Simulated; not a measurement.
A run of the program is set up as follows.

The input input.yaml:

```yaml
crystal:
  lattice:
    - [3.11012508, 0.0, 0.0]
    - [0.0, 3.11012508, 0.0]
    - [0.0, 0.0, 3.11012508]
  atoms:
    - { symbol: Pd, position: [0.5, 0.5, 0.5] }
    - { symbol: Mn, position: [0.0, 0.0, 0.0], spin: 4.0 }
hamiltonian:
  xc: pbe
  pseudopotentials: { kind: paw }
magnetization:
  spin_polarized: true
kpoints:
  mp_grid: { grid: [9, 9, 9] }
scf:
  occupations: { method: gaussian, width: 0.026 }
output:
  forces: true
  stress: true
  eigenvalues: true
  write_density: true
  write_potential: true
  elf: true
  volumetric_format: npy
```

Potentials or basis: built-in PAW.

The run is started by

```bash
$ dft run input.yaml --threads 2 --pin off --max-ram 5632MiB --backend cpu --events-out ev --progress --plain --runs-dir out
```

Question: Estimate the absolute moment.

Answer: 4.39 μB per cell.

Question: Predict the pressure.

Answer: 0.7 GPa.

Time and hardware: the PBE single point behind this (2 atoms in its input) took 3.5 s on 2 threads of Arm Neoverse V1, with a peak memory of 0.34 GiB. The host was shared, so the time is rough. The program was a development build.
